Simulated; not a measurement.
A plane-wave DFT run (scalar-relativistic PAW potentials unless the input names others): input and command.

```yaml
crystal:
  lattice:
    - [2.76277884, 0.0, 0.0]
    - [0.0, 2.76277884, 0.0]
    - [0.0, 0.0, 2.76277884]
  atoms:
    - { symbol: Ba, position: [0.0, 0.0, 0.0] }
    - { symbol: Fe, position: [0.5, 0.5, 0.5], spin: 3.03 }
    - { symbol: O, position: [0.5, 0.5, 0.0], spin: 0.17 }
    - { symbol: O, position: [0.0, 0.5, 0.5], spin: 0.17 }
    - { symbol: O, position: [0.5, 0.0, 0.5], spin: 0.17 }
basis:
  ecutwfc: 420
kpoints:
  mp_grid: { grid: [10, 10, 10] }
hamiltonian:
  xc: pbe
scf:
  occupations: { method: gaussian, width: 0.1 }
  max_iter: 50
output:
  forces: true
  eigenvalues: true
  stress: true
magnetization:
  spin_polarized: true
```

```bash
dft run input.yaml --threads 2 --pin off --max-ram 5120MiB --backend cpu --events-out ev --progress --plain --runs-dir out
```

Abridged log:
```
Basis set: ecut = 420 eV, 437 PW (Γ), exchange–correlation on 40×40×40 points (8 copies of the dense FFT grid, shifted against one another)
Bands: 29, of which v1, the nominal top of the filled ones, is band 22 counted from 1 (21 counted from 0)
Symmetry: 48 space group operations
k-points: 56 of 1000
SCF iter   1: F=—  HF=-11993.676899 eV  |F-HF|=—  |Δ(HF+E_count)|=         —  Δρ=3.78e-1 (↑3.78e-1 ↓1.68e-1) dr2=2.02e1  dr2_m=1.07e1  M=0.118 μB ∫|m|=0.233 μB  β_m=0.30  ethr=3.10e-3  ⟨swp⟩=11.5  Hψ=23496  notcnv=0
Mixer restart at iter 1: flushing history
SCF iter   2: F=—  HF=-12011.520975 eV  |F-HF|=—  |Δ(HF+E_count)|=    1.78e1  Δρ=2.03e-1 (↑1.47e-1 ↓2.03e-1) dr2=1.58e0  dr2_m=5.04e0  M=0.169 μB ∫|m|=0.243 μB  β_m=0.41  ethr=3.10e-3  ⟨swp⟩=4.7  Hψ=8460  notcnv=0  defer=203
SCF iter   3: F=—  HF=-12040.025485 eV  |F-HF|=—  |Δ(HF+E_count)|=    2.85e1  Δρ=1.10e-1 (↑9.76e-2 ↓1.10e-1) dr2=3.42e-1  dr2_m=1.85e0  M=0.131 μB ∫|m|=0.164 μB  β_m=0.64  ethr=3.10e-3  ⟨swp⟩=3.9  Hψ=7864  notcnv=0  defer=217
SCF iter   4: F=—  HF=-12059.298126 eV  |F-HF|=—  |Δ(HF+E_count)|=    1.93e1  Δρ=4.16e-2 (↑1.80e-2 ↓4.16e-2) dr2=4.59e-1  dr2_m=4.06e-2  M=0.012 μB ∫|m|=0.019 μB  β_m=0.77  ethr=7.76e-4  ⟨swp⟩=4.6  Hψ=9365  notcnv=0  defer=233
SCF iter   5: F=—  HF=-12059.606329 eV  |F-HF|=—  |Δ(HF+E_count)|=   3.08e-1  Δρ=1.26e-2 (↑1.26e-2 ↓1.16e-2) dr2=1.28e-1  dr2_m=1.36e-4  M= 0.000 μB ∫|m|=0.002 μB  β_m=0.65  ethr=7.76e-4  ⟨swp⟩=3.9  Hψ=7474  notcnv=0  defer=227
SCF iter   6: F=—  HF=-12059.554350 eV  |F-HF|=—  |Δ(HF+E_count)|=   5.20e-2  Δρ=3.42e-3 (↑3.42e-3 ↓1.74e-3) dr2=1.30e-3  dr2_m=8.51e-4  M=-0.002 μB ∫|m|=0.002 μB  β_m=0.65  ethr=2.91e-4  ⟨swp⟩=3.3  Hψ=6233  notcnv=0  defer=215
SCF iter   7: F=—  HF=-12059.562982 eV  |F-HF|=—  |Δ(HF+E_count)|=   8.63e-3  Δρ=5.43e-4 (↑5.43e-4 ↓4.77e-4) dr2=5.33e-5  dr2_m=7.92e-7  M=0.000 μB ∫|m|=0.000 μB  β_m=0.82  ethr=2.95e-6  ⟨swp⟩=2.7  Hψ=6515  notcnv=0  defer=209
SCF iter   8: F=—  HF=-12059.563423 eV  |F-HF|=—  |Δ(HF+E_count)|=   4.41e-4  Δρ=1.80e-4 (↑7.74e-5 ↓1.80e-4) dr2=1.72e-5  dr2_m=1.10e-6  M= 0.000 μB ∫|m|=0.000 μB  β_m=0.78  ethr=1.21e-7  ⟨swp⟩=2.8  Hψ=6329  notcnv=0  defer=209
SCF iter   9: F=—  HF=-12059.563429 eV  |F-HF|=—  |Δ(HF+E_count)|=   5.47e-6  Δρ=3.55e-5 (↑3.06e-5 ↓3.55e-5) dr2=4.16e-7  dr2_m=6.14e-9  M=0.000 μB ∫|m|=0.000 μB  β_m=0.86  ethr=3.90e-8  ⟨swp⟩=2.1  Hψ=5058  notcnv=0  defer=209
SCF iter  10: F=—  HF=-12059.563430 eV  |F-HF|=—  |Δ(HF+E_count)|=   7.72e-7  Δρ=1.21e-5 (↑1.10e-5 ↓1.21e-5) dr2=7.77e-8  dr2_m=3.26e-10  M=0.000 μB ∫|m|=0.000 μB  β_m=0.93  ethr=9.44e-10  ⟨swp⟩=2.4  Hψ=5894  notcnv=0  defer=209
SCF iter  11: F=—  HF=-12059.563430 eV  |F-HF|=—  |Δ(HF+E_count)|=   3.72e-8  Δρ=1.25e-6 (↑1.25e-6 ↓7.99e-7) dr2=4.19e-10  dr2_m=3.05e-11  M= 0.000 μB ∫|m|=0.000 μB  β_m=0.90  ethr=1.77e-10  ⟨swp⟩=2.6  Hψ=6228  notcnv=0  defer=209
SCF iter  12: F=-12059.563430 eV  HF=-12059.563430 eV  |F-HF|=1.78e-10  |Δ(HF+E_count)|=  3.57e-10  Δρ=5.33e-7 (↑5.33e-7 ↓5.27e-7) dr2=1.95e-10  dr2_m=9.44e-14  M=0.000 μB ∫|m|=0.000 μB  ethr=1.00e-12  ⟨swp⟩=10.8  Hψ=16947  notcnv=0
SCF 1 converged in 12 iterations: F = -12059.563430 eV  dr2 = 1.95e-10
WARN: the starting moments were not kept: the SCF closed with an absolute magnetisation of 1.2e-7 μB, where they sum to 3.54 μB in size (4 sites). That is at most 0.1 of that sum. Measured as dr2_m measures the in/out step, that magnetisation stands 4.1e-15 eV from none, at or under the dr2_threshold of 1.0e-7 eV: it is no larger than a step whose dr2_m would equal this threshold. The system may hold no moment; this SCF shows only that its start led to no more than that. To try another start: raise the starting moments (crystal.atoms[].spin, magnetization.per_species, magnetization.initial_mag ...
SCF converged after 12 iterations
Magnetization: 0.0000 μB (22.0000 up, 22.0000 down)
Absolute magnetization: 0.0000 μB (∫|ρ↑−ρ↓|, with the PAW one-centre terms)
Spin contamination: 0.0000 ħ² per cell (⟨S²⟩ above its minimum at these occupations)
Per-site moments (μB) at R_I (Å): [(2.51226751e-8, 0.80585160), (-1.66629728e-8, 0.56982313575), (9.46189594e-9, 0.56982313575), (9.46189575e-9, 0.56982313575), (9.46189576e-9, 0.56982313575)]
Free energy (F): -12059.563430 eV
Harris-Foulkes:  -12059.563430 eV  (|F-HF|=1.78e-10)
Internal energy: -12059.556804 eV  (E = F + TS)
E sigma→0 (E₀):  -12059.560117 eV
Entropy (-TS):   -0.006625 eV (-1.325 meV/atom)
Fermi energy:    43.213371 eV
--- Forces (eV/Å), atoms counted from 1 ---
  atom   1  Ba     0.00000000     0.00000000     0.00000000
  atom   2  Fe     0.00000000     0.00000000     0.00000000
  atom   3  O      0.00000000     0.00000000     0.00000000
  atom   4  O      0.00000000     0.00000000     0.00000000
  atom   5  O      0.00000000     0.00000000     0.00000000
--- Stress (GPa, compression-positive) ---
     1509.175296       0.000000       0.000000
        0.000000    1509.175296       0.000000
        0.000000       0.000000    1509.175296
  P = ⅓ Tr σ = 1509.1753 GPa (15091.753 kbar)
```

Q: The run was meant for a cell not far from equilibrium. What should be changed?

A: The fault is a lattice far too small (lattice vectors times 0.700). Setting it back cures it. The run converged all the same, with an energy at zero smearing 15.0 eV/atom above the reference's, pressure 1509.18 GPa, largest force 0.000 eV/Å, no gap on the mesh, so convergence alone doesn't show that an input is right. A reference run of the cell with lattice vectors 3.9468 0.0000 0.0000; 0.0000 3.9468 0.0000; 0.0000 0.0000 3.9468 Å and the atoms in their places converged with pressure -0.01 GPa, largest force 0.000 eV/Å, no gap on the mesh.

Time: 4.3 s on 2 threads of Arm Neoverse V2 (shared host), peak memory 0.37 GiB.